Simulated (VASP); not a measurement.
Input of a VASP 6.6.1 run:

POSCAR

```
MgO2
1.0
    4.8286124700      0.0000000000      0.0000000000
    0.0000000000      4.8286124700      0.0000000000
    0.0000000000      0.0000000000      4.8286124700
Mg O
4 8
Direct
    0.0000000000      0.0000000000      0.0000000000
    0.5000000000      0.0000000000      0.5000000000
    0.5000000000      0.5000000000      0.0000000000
    0.0000000000      0.5000000000      0.5000000000
    0.5894244400      0.9105755600      0.0894244400
    0.9105755600      0.0894244400      0.5894244400
    0.0894244400      0.5894244400      0.9105755600
    0.4105755600      0.4105755600      0.4105755600
    0.5894244400      0.5894244400      0.5894244400
    0.9105755600      0.4105755600      0.0894244400
    0.0894244400      0.9105755600      0.4105755600
    0.4105755600      0.0894244400      0.9105755600
```

File INCAR.step1:

```
ALGO     = Normal         # electronic algorithm
EDIFF    = 1E-6           # SCF threshold, eV
ENCUT    = 550            # plane-wave cutoff, eV
GGA      = PE             # functional
ISIF     = 2              # what is computed and relaxed
ISMEAR   = -1             # smearing method
LASPH    = True           # aspherical terms in the spheres
LCHARG   = True           # write CHGCAR
LREAL    = False          # projectors in reciprocal space
LWAVE    = False          # write WAVECAR
NELM     = 80             # most SCF steps
PREC     = Accurate       # precision mode
SIGMA    = 0.05           # smearing width, eV
```

The input KPOINTS.step1:

```
k-points
0
Gamma
  6 6 6
```

Contents of INCAR.step2:

```
ALGO     = Normal         # electronic algorithm
EDIFF    = 1E-6           # SCF threshold, eV
ENCUT    = 550            # plane-wave cutoff, eV
GGA      = PE             # functional
ICHARG   = 11             # starting density
ISIF     = 2              # what is computed and relaxed
ISMEAR   = 0              # smearing method
LASPH    = True           # aspherical terms in the spheres
LCHARG   = False          # write CHGCAR
LREAL    = False          # projectors in reciprocal space
LWAVE    = False          # write WAVECAR
NELM     = 80             # most SCF steps
PREC     = Accurate       # precision mode
SIGMA    = 0.05           # smearing width, eV
```

The input KPOINTS.step2:

```
path GXMGRX,MR
10
line-mode
reciprocal
 0.0000000000  0.0000000000  0.0000000000  G
 0.0000000000  0.5000000000  0.0000000000  X

 0.0000000000  0.5000000000  0.0000000000  X
 0.5000000000  0.5000000000  0.0000000000  M

 0.5000000000  0.5000000000  0.0000000000  M
 0.0000000000  0.0000000000  0.0000000000  G

 0.0000000000  0.0000000000  0.0000000000  G
 0.5000000000  0.5000000000  0.5000000000  R

 0.5000000000  0.5000000000  0.5000000000  R
 0.0000000000  0.5000000000  0.0000000000  X

 0.5000000000  0.5000000000  0.0000000000  M
 0.5000000000  0.5000000000  0.5000000000  R
```

Potentials or basis: VASP PAW PBE potentials, release 64 (Mg_GW, O_GW).

Run with:

```sh
$ cat potpaw_PBE.64/Mg_GW/POTCAR potpaw_PBE.64/O_GW/POTCAR > POTCAR
$ cp INCAR.step1 INCAR
$ cp KPOINTS.step1 KPOINTS
$ mpirun -np 1 vasp_std > vasp.out
$ cp INCAR.step2 INCAR
$ cp KPOINTS.step2 KPOINTS
$ mpirun -np 1 vasp_std > vasp.out
```

(1) Estimate the band gap on the k mesh.

(2) Predict the band gap along the path.

Answers

(1) 3.96 eV, indirect (least direct gap 4.08 eV).

(2) 3.94 eV, indirect (least direct gap 4.06 eV).

Caveat: the log is that of the step along the path at fixed density, whose energy, stress, charges and moments have no meaning.

Run time: the PBE band structure behind this (12 atoms in its input) took 4.5 min of wall time on one MPI rank of Intel Xeon Platinum 8259CL (Skylake/Cascade Lake). The host was shared, so the time is rough.
